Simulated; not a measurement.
**GaAs with Sn replacing Ga — gradients around a point defect**

Defect: Sn replacing Ga, cell charge +1, 54 atoms; a supercell of GaAs (zinc blende type, F-43m) built from a structure deposited in the COD, with the ions relaxed around the defect (PBE).

```cif
data_Ga26SnAs27
_symmetry_space_group_name_H-M 'F-43m'
_symmetry_Int_Tables_number 216
_cell_length_a 16.9611
_cell_length_b 16.9611
_cell_length_c 16.9611
_cell_angle_alpha 90.000
_cell_angle_beta 90.000
_cell_angle_gamma 90.000
loop_
_atom_site_label
_atom_site_type_symbol
_atom_site_symmetry_multiplicity
_atom_site_Wyckoff_symbol
_atom_site_fract_x
_atom_site_fract_y
_atom_site_fract_z
Sn Sn 4 a 0.0000 0.0000 0.0000
Ga2 Ga 48 h 0.1684 0.0017 0.1684
Ga5 Ga 16 e 0.3337 0.8337 0.1663
Ga9 Ga 16 e 0.6668 0.6668 0.3332
Ga15 Ga 24 f 0.5000 0.6662 0.5000
As28 As 16 e 0.0882 0.9118 0.0882
As29 As 24 g 0.2500 0.9161 0.2500
As33 As 48 h 0.5833 0.7494 0.4167
As41 As 16 e 0.4168 0.5832 0.4168
As54 As 4 c 0.7500 0.2500 0.7500
```

One atom of each set is listed; the run and its k-mesh use a cell of 54 atoms with edges of 11.99, 11.99, 11.99 Å.

Computed with an electronic-structure code: DFT, PBE, plane waves and PAW (field gradients read without the response of the frozen cores, which leaves them typically 4 to 6 % off), scalar-relativistic, 420 eV cutoff, Γ-centred 3×3×3 k-points, Fermi–Dirac smearing 0.01 eV, cell charge +1.

V_zz is the principal component of the electric field gradient with the largest magnitude, η = (V_xx − V_yy)/V_zz and C_Q = eQV_zz/h.

Moments used: Q(75As) = 311.0 mb; Q(69Ga) = 171.0 mb. A dash for C_Q marks nuclei without such a moment.

Question: List the sites by distance from the defect with their parameters.

Answer: The run is not spin-polarised.

```
site  atoms alike  distance (Å)  to the next image (Å)  V_zz (10²¹ V/m²)     η  C_Q (MHz)
  Sn            1          0.00                  11.99              0.00     –          –
As28            4          2.59                   9.99              8.91  0.00       67.0
 Ga2           12          4.04                   7.95              1.67  0.10       6.90
As33           12          4.70                   8.36             -0.56  0.79      -4.21
Ga15            6          5.66                   8.94             -0.28  0.77      -1.14
As29            6          6.16                   6.16              0.29  0.66       2.18
 Ga5            4          6.92                   6.92             -0.39  0.00      -1.63
As41            4          7.35                   7.35             0.070  0.00      0.529
```

The nearest sites are listed, then the nearest (where missing) and the farthest of each element: 8 of 10 sites, with |V_zz| up to 0.20 on the others.

In the pure host every site is cubic and has no gradient, so all of these come from the defect and its images.

The impurity has 4 As at 2.59 Å.

The defect repeats with the cell of 54 atoms, so it feels its images. As29, Ga5 and As41 lie about as near to a second image as to the first, so V_zz and η there (zeros too) aren't those beside a lone defect. The relaxation keeps the site symmetry -43m of the start, so the impurity can't leave its site; a start off the site could end lower. A uniform background compensates the cell's charge. Without spin–orbit coupling (the program notes it for Sn) the gradients can shift by some per cent, and by up to a factor of two as the program warns. With a gap of 0.5 eV on this mesh, small gradients can still move by 0.1 × 10²¹ V/m² or more as the k-mesh gets denser.

The relaxation (4 steps) took 2.6 min of wall time (10 min of CPU time) and 5.5 GiB at its peak, on 4 threads of Intel Xeon 6975P-C (Granite Rapids) (x86_64; 8 cores open to the job, memory cap 8.0 GiB, no GPU), a shared host with a load of 0.3 a core.
